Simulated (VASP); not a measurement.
Write the native input for VASP 6.6.1 that does the following.

```yaml
Task: relaxation of cell and atoms
Functional: PBEsol
Potentials_or_basis: VASP PAW PBE potentials, release 64 (Y_sv, Al, Ni)
Cutoff: 600 eV
k_mesh: 6 × 6 × 9
Occupations: methfessel-paxton, width 0.1 eV
Spin: no spin polarisation
Further_INCAR_settings: ALGO = Normal; EDIFF = 1e-06; IBRION = 2; EDIFFG = -0.01; NSW = 90; ISIF = 3
```

The structure of YAlNi lies in POSCAR:

```
YAlNi
1.0
    6.9379733548      0.0000000000      0.0000000000
   -3.4689866774      6.0084611760      0.0000000000
    0.0000000000      0.0000000000      3.8878894400
Y Al Ni
3 3 3
Direct
    0.0000000000      0.5830395100      0.0000000000
    0.5830395100      0.0000000000      0.0000000000
    0.4169604900      0.4169604900      0.0000000000
    0.2325446600      0.0000000000      0.5000000000
    0.7674553400      0.7674553400      0.5000000000
    0.0000000000      0.2325446600      0.5000000000
    0.6666666700      0.3333333300      0.5000000000
    0.0000000000      0.0000000000      0.0000000000
    0.3333333300      0.6666666700      0.5000000000
```

The cell is a database's computed one.

One way to write it, as run:

INCAR

```
SYSTEM = YAlNi
PREC = Accurate
ENCUT = 600
EDIFF = 1E-6
ISMEAR = 1
SIGMA = 0.1
LREAL = .False.
LASPH = .True.
NELM = 80
ALGO = Normal
ISIF = 3
LWAVE = .False.
LCHARG = .False.
GGA = PS
IBRION = 2
NSW = 90
EDIFFG = -0.01
KPAR = 4
```

KPOINTS

```
regular mesh
0
Gamma
  6 6 9
  0 0 0
```

Potentials or basis: VASP PAW PBE potentials, release 64 (Y_sv, Al, Ni).

Command:

```sh
$ cat potpaw_PBE.64/Y_sv/POTCAR potpaw_PBE.64/Al/POTCAR potpaw_PBE.64/Ni/POTCAR > POTCAR
$ mpirun -np 4 vasp_std > vasp.out
```

Results of the run:

```yaml
Relaxed_volume: 17.60 Å³/atom
Relaxed_cell: a = 6.870 Å, b = 6.870 Å, c = 3.876 Å, α = 90.00°, β = 90.00°, γ = 120.00°
Space_group_after_relaxing_to_0.05_Å: P-62m (No. 189)
Energy_gained_by_relaxing: 3.3 meV/atom
Ionic_steps: 10
Pressure_after_relaxing: 0.0 GPa
Largest_force_after_relaxing: 0.003 eV/Å
Band_gap_on_the_k_mesh: none (metal or under the smearing width)
```

Caveat: the PAW data sets were made with another functional, which shifts forces and pressure a little.

It took 7.3 min on 4 MPI ranks on Intel(R) Xeon(R) 6975P-C (Granite Rapids), with other jobs on the host, peak memory 0.54 GiB a rank.
